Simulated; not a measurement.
LuAs: strain and displacement

```
Lu As
1.0
     0.00000    2.83819    2.83819
     2.83819    0.00000    2.83819
     2.83819    2.83819    0.00000
Lu As
1 1
Cartesian
  2.8382 2.8382 2.8382
  0.0000 0.0000 0.0000
```

Atoms are numbered in the order listed.

The conventional cell has a = 5.676 Å, b = 5.676 Å, c = 5.676 Å, α = 90.00°, β = 90.00°, γ = 90.00°. Around Lu (atom 1) lie 6 As at 2.84 Å. As (atom 2) is surrounded by 6 Lu at 2.84 Å.

The cell is the one relaxed in the Materials Project (mp-2017), not relaxed further here; entries there can be hypothetical.

No spin–orbit coupling, which matters for the heavy atoms here.

The calculation used an electronic-structure code, DFT, r2SCAN, all-electron LAPW, scalar-relativistic.

Sampling and basis: a Γ-centred 10×10×10 k mesh, Fermi–Dirac smearing of 0.08 eV, basis error target 0.5 meV/atom, no spin polarisation.

The unchanged cell is at -0.03 GPa, so energy changes include a term −P ΔV where the volume moves.

In a metal, stresses and small energies carry noise from the k mesh.

x, y and z are the Cartesian axes of the cell as listed; fractional coordinates follow a strain, and an engineering shear is twice the off-diagonal strain component.

Problem. With this change (xy engineering shear strain of -2 %), what becomes of the energy and stress?

Solution. Energy change +1 meV/atom; stress change (xx, yy, zz, yz, xz, xy) 0.00, 0.00, -0.01, 0.00, 0.00, 1.01 GPa, compression positive.

Problem. With this change (equal xy, yz and zx engineering shear strains of +4 %), what becomes of the energy and stress?

Solution. Energy change +18 meV/atom; stress change (xx, yy, zz, yz, xz, xy) 0.00, 0.00, 0.00, -2.17, -2.17, -2.17 GPa, compression positive.

Problem. With this change (atom 1 (Lu) moved by (0.1414, 0.1414, 0.0000) Å), what becomes of the energy and stress and forces?

Solution. Energy change +53 meV/atom; stress change (xx, yy, zz, yz, xz, xy) 2.14, 2.14, -0.23, 0.00, 0.00, -0.70 GPa, compression positive; change of the force on Lu1 (-0.759, -0.759, 0.000) eV/Å.

Problem. What force constant does this one finite step give for Lu1 along its displacement (all its periodic images move with it)?

Solution. k = −ΔF·u/|u|² = 5.37 eV/Å², so the force pulls the atom back.

Time and hardware: 4 timed runs behind this (inputs of 2 atoms) needed 41 s to 3.1 min of wall time each, on one thread of Arm Neoverse V1 or Arm Neoverse V2. Launch command: `dft run input.yaml --threads 1 --pin off --max-ram 2048MiB --backend cpu --events-out ev --progress --plain --runs-dir out`. The hosts were shared, and the program was a development build.
